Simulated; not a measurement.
## YSe (Fm-3m)

Theory: DFT PBE, scalar-relativistic, plane waves, PAW.

Cutoff 420 eV; k points 12×12×12 on the computed 2-atom cell (Γ-centred); Gaussian smearing, width 0.10 eV; no spin polarisation.

The structure is relaxed at this level of theory with its symmetry kept. Whether it is the stable form of this composition wasn't checked.

Space group Fm-3m (No. 225). a = 5.770 Å, b = 5.770 Å, c = 5.770 Å, α = 90.00°, β = 90.00°, γ = 90.00°
```csv
atom,site,symmetry,x,y,z
Y,4a,m-3m,0.0000,0.0000,0.0000
Se,4b,m-3m,0.5000,0.0000,0.0000
```

```json
{"Space group": "Fm-3m (No. 225)", "Volume per atom": "24.01 Å³", "Formation energy from the elements' standard states (uncorrected)": "-1.781 eV/atom", "Kohn–Sham band gap": "none (metal)", "Density of states at the Fermi level": "1.06 states/eV per cell", "Löwdin character within 0.5 eV of the Fermi level": "Y 4d 82 %, Se 4p 8 %, unprojected 5 %", "Bader charges (e)": "Y (1 in the cell) 1.60, Se (1 in the cell) -1.60"}
```

Spin polarisation was left out, and a magnetic state may lie lower.

Cost: 3 timed runs behind this (inputs of 2 to 3 atoms) needed 7.2 to 19 s of wall time each, on one thread (processor not recorded). Among them: PBE single point, 19 s. The program was a development build.
